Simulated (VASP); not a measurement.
# HBr (Cmc2_1) in VASP: electric field gradients with r2SCAN

Aim: the electric field gradients of HBr with r2SCAN.

Program: VASP 6.6.1. These are calculated values, not measurements. Logs are shortened: lines on timing, memory, paths and dates and some standing lists are left out, and cuts for length are marked.

## (1) The undisturbed crystal

It takes space group Cmc2_1 (No. 36, orthorhombic). The conventional cell has a = 6.508 Å, b = 5.409 Å, c = 5.452 Å, α = 90.00°, β = 90.00°, γ = 90.00°. Around H (site symmetry m) lie 1 Br at 1.45 Å. Br (site symmetry m) is surrounded by 1 H at 1.45 Å.

The cell comes from a database or a generator and needn't be the stable form of this composition.

## (2) Electric field gradients, r2SCAN (shortest bond scaled by 0.95, crystal datasets)

Contents of POSCAR:

```
HBr
1.0
    3.2539244100     -2.7044308100      0.0000000000
    3.2539244100      2.7044308100      0.0000000000
    0.0000000000      0.0000000000      5.4523060900
H Br
2 2
Direct
    0.0607473872      0.9392526128      0.3228982390
    0.9440702200      0.0559297800      0.8182876200
    0.2438164628      0.7561835372      0.4981017610
    0.7513659300      0.2486340700      0.0027123800
```

Contents of INCAR.step1:

```
ALGO     = Normal         # electronic algorithm
EDIFF    = 1E-4           # SCF threshold, eV
ENCUT    = 520            # plane-wave cutoff, eV
GGA      = PE             # functional
ISMEAR   = -1             # smearing method
LASPH    = True           # aspherical terms in the spheres
LCHARG   = False          # write CHGCAR
LREAL    = False          # projectors in reciprocal space
LWAVE    = True           # write WAVECAR
NBANDS   = 16             # bands
NELM     = 100            # most SCF steps
PREC     = Accurate       # precision mode
SIGMA    = 0.03           # smearing width, eV
```

Contents of INCAR.step2:

```
ALGO     = Normal         # electronic algorithm
EDIFF    = 1E-8           # SCF threshold, eV
ENCUT    = 520            # plane-wave cutoff, eV
ISIF     = 2              # what is computed and relaxed
ISMEAR   = -1             # smearing method
ISTART   = 1            
LASPH    = True           # aspherical terms in the spheres
LCHARG   = False          # write CHGCAR
LEFG     = True         
LMIXTAU  = True         
LREAL    = False          # projectors in reciprocal space
LWAVE    = False          # write WAVECAR
METAGGA  = R2SCAN         # meta-GGA
NBANDS   = 16             # bands
NELM     = 100            # most SCF steps
PREC     = Accurate       # precision mode
SIGMA    = 0.03           # smearing width, eV
```

Contents of KPOINTS:

```
k-points
0
Gamma
  5 5 4
```

Potentials or basis: VASP PAW PBE potentials, release 64 (H, Br).

Command:

```bash
$ cat potpaw_PBE.64/H/POTCAR potpaw_PBE.64/Br/POTCAR > POTCAR
$ cp INCAR.step1 INCAR
$ mpirun -np 1 vasp_std > vasp.out
$ cp INCAR.step2 INCAR
$ mpirun -np 1 vasp_std > vasp.out
```

OUTCAR:

```text
EDIFF = 1E-8
   ENCUT = 520
   ISIF = 2
   ISMEAR = -1
   ISTART = 1
   LASPH = True
   LREAL = False
   METAGGA = R2SCAN
   NELM = 100
   PREC = Accurate

 ion  position               nearest neighbor table
   1  0.061  0.939  0.323-   3 1.38
   2  0.944  0.056  0.818-   4 1.45
   3  0.244  0.756  0.498-   1 1.38
   4  0.751  0.249  0.003-   2 1.45

  LATTYP: Found a base centered orthorhombic cell.
 ALAT       =     5.4088616200
 B/A-ratio  =     1.2031827170
 C/A-ratio  =     1.0080320912

  Lattice vectors:

 A1 = (  -3.2539244100,  -2.7044308100,   0.0000000000)
 A2 = (   3.2539244100,  -2.7044308100,   0.0000000000)
 A3 = (   0.0000000000,   0.0000000000,   5.4523060900)

Analysis of symmetry for initial positions (statically):
=====================================================================
 Subroutine PRICEL returns:
 Original cell was already a primitive cell.

 Routine SETGRP: Setting up the symmetry group for a
 base centered orthorhombic supercell.

 Subroutine GETGRP returns: Found  2 space group operations
 (whereof  2 operations were pure point group operations)
 out of a pool of  8 trial point group operations.

The static configuration has the point symmetry C_1h.

Analysis of symmetry for dynamics (positions and initial velocities):
=====================================================================
 Subroutine PRICEL returns:
 Original cell was already a primitive cell.

 Routine SETGRP: Setting up the symmetry group for a
 base centered orthorhombic supercell.

 Subroutine GETGRP returns: Found  2 space group operations
 (whereof  2 operations were pure point group operations)
 out of a pool of  8 trial point group operations.

The dynamic configuration has the point symmetry C_1h.

 Subroutine INISYM returns: Found  2 space group operations
 (whereof  2 operations are pure point group operations),
 and found     1 'primitive' translations

----------------------------------------------------------------------------------------

                                     Primitive cell

  volume of cell :      95.9607

[... 133 lines left out ...]
  ext. energy  EPLUGINS =         0.00000000
  ---------------------------------------------------
  free energy    TOTEN  =       -34.45792418 eV

  energy without entropy =      -34.45792418  energy(sigma->0) =      -34.45792418

 E-fermi :  -2.0704     XC(G=0):  -7.3431

 val. band max:       -2.6768323910   @ k =   0.0000   0.0000   0.0000
 cond. band min:       2.7817671271   @ k =   0.0000   0.0000   0.0000
 fundamental gap:      5.4585995181
 Fermi energy:        -2.0704107692

 k-point     1 :       0.0000    0.0000    0.0000
  band No.  band energies     occupation
      1     -17.3548      2.00000
      2     -16.6298      2.00000
      3      -7.4994      2.00000
      4      -6.7873      2.00000
      5      -3.2472      2.00000
      6      -3.0770      2.00000
[... 433 lines left out ...]
      3      -7.4127      2.00000
      4      -6.9706      2.00000
      5      -4.1668      2.00000
      6      -3.7468      2.00000
[... 8 lines left out ...]
     15      10.7411      0.00000
     16      11.3198      0.00000

 [... further k-points ...]
[... 5 lines left out ...]
  --------------------------------------------------------------------------------------
  -------------------------------------------------------------------------------------
  Total       -0.0681274      1.3610523      1.3188228      0.0000000     -1.3377975      0.0000000
  in kB       -1.1374677     22.7243689     22.0192974      0.0000000    -22.3361038      0.0000000
  external PRESSURE =      14.5353995 kB  Pullay stress =       0.0000000 kB

 VOLUME and BASIS-vectors are now :
 -----------------------------------------------------------------------------
  energy-cutoff  :      520.00
  volume of cell :       95.96
      direct lattice vectors                 reciprocal lattice vectors
     3.253924410 -2.704430810  0.000000000     0.153660607 -0.184881787  0.000000000
     3.253924410  2.704430810  0.000000000     0.153660607  0.184881787  0.000000000
     0.000000000  0.000000000  5.452306090     0.000000000  0.000000000  0.183408632

 POSITION                                       TOTAL-FORCE (eV/Angst)
 -----------------------------------------------------------------------------------
      3.25392      2.37586      1.76054         0.000000      1.263478     -1.226301
      3.25392     -2.40191      4.46155         0.000000      0.037674      0.019415
      3.25392      1.38566      2.71580         0.000000     -1.349703      1.276587
      3.25392     -1.35960      0.01479         0.000000      0.048551     -0.069702
 -----------------------------------------------------------------------------------
    total drift:                               -0.000000      0.001277      0.000209

  FREE ENERGIE OF THE ION-ELECTRON SYSTEM (eV)
  ---------------------------------------------------
  free  energy   TOTEN  =       -34.4579241794 eV

  energy  without entropy=      -34.4579241794  energy(sigma->0) =      -34.45792418

 Electric field gradients (V/A^2)
---------------------------------------------------------------------
 ion       V_xx      V_yy      V_zz      V_xy      V_xz      V_yz
---------------------------------------------------------------------
   1     -12.687     6.974     5.713    -0.000    -0.000   -18.486
   2      -8.630     4.752     3.877     0.000     0.000    12.466
   3    -322.121   163.114   159.008    -0.000    -0.000  -375.224
   4    -335.266   174.316   160.950    -0.000    -0.000   416.113
---------------------------------------------------------------------

 Electric field gradients after diagonalization (V/A^2)
 (convention: |V_zz| > |V_xx| > |V_yy|)
----------------------------------------------------------------------
 ion       V_xx      V_yy      V_zz     asymmetry (V_yy - V_xx)/ V_zz
----------------------------------------------------------------------
   1     -12.687   -12.153    24.840       0.022
   2      -8.630    -8.159    16.788       0.028
   3    -322.121  -214.169   536.291       0.201
   4    -335.266  -248.533   583.799       0.149
----------------------------------------------------------------------

           NMR quadrupolar parameters

 Cq : quadrupolar parameter    Cq=e*Q*V_zz/h
 eta: asymmetry parameters     (V_yy - V_xx)/ V_zz
 Q  : nuclear electric quadrupole moment in mb (millibarn)
----------------------------------------------------------------------
 ion       Cq(MHz)       eta       Q (mb)
----------------------------------------------------------------------
   1       0.060       0.022       1.000
   2       0.041       0.028       1.000
   3       1.297       0.201       1.000
   4       1.412       0.149       1.000
----------------------------------------------------------------------
```

Wall time 2 min (1 thread of Intel Xeon Platinum 8488C (Sapphire Rapids), shared host); peak memory 0.23 GiB.

Results:

| Property | Result |
| --- | --- |
| Free energy | -34.4579 eV |
| Pressure | 1.5 GPa |
| Largest force | 1.858 eV/Å |
| Band gap on the k mesh | 5.46 eV, direct |

Forces on the atoms (eV/Å):
```
H    0.000  1.263 -1.226
H    0.000  0.038  0.019
Br   0.000 -1.350  1.277
Br   0.000  0.049 -0.070
```

Electric field gradients, principal values (V/Å²):
```
atom       Vxx       Vyy      Vzz
 1 H   -12.153   -12.687   24.840
 2 H    -8.159    -8.630   16.788
3 Br  -214.169  -322.121  536.291
4 Br  -248.533  -335.266  583.799
```

Caveat: the PAW data sets were made with another functional, which shifts forces and pressure a little; an odd mesh through Γ misses points on the zone boundary, where band edges often lie.
